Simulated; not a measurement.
# CaSi2: axial (c/a) deformation path

Method: DFT LDA, scalar-relativistic, plane waves, PAW. Cutoff 420 eV, Γ-centred 15×15×12 k-points, Gaussian smearing of 0.15 eV. No spin polarisation. Energies are free energies at this smearing, counted from the undisturbed cell; pressure is positive in compression.

Zero of the scan (relaxed at this level; it needn't be the usual structure):

```
CELL_PARAMETERS angstrom
3.84745 0.00000 0.00000
-1.92373 3.33199 0.00000
0.00000 0.00000 4.70526
ATOMIC_POSITIONS crystal
Ca 0.00000 0.00000 0.00000
Si 0.33333 0.66667 0.41360
Si 0.66667 0.33333 0.58640
```

At fixed volume and fractional coordinates, lengths along (0.000, 0.000, 1.000) are scaled against those across it; ρ is that ratio over its starting value. The cell is metallic on the mesh throughout.

```
    ρ  ΔE (meV/atom)
0.800          115.0
0.850           66.9
0.920           19.2
0.960            4.7
1.000            0.0
1.050            7.0
1.100           27.8
1.200          103.6
1.300          219.0
```

Problem. Predict the pressure (GPa) at each point.

Solution.
| ρ | pressure (GPa) |
| --- | --- |
| 0.800 | -4.1 |
| 0.850 | -3.4 |
| 0.920 | -2.0 |
| 0.960 | -1.0 |
| 1.000 | 0.0 |
| 1.050 | 1.2 |
| 1.100 | 2.5 |
| 1.200 | 4.9 |
| 1.300 | 7.2 |

Run times: 9 of the runs behind this (LDA single point; inputs of 3 atoms) took 6 to 9.6 s of wall time each (median 6.9 s), on one thread (processor not recorded). The program was a development build.
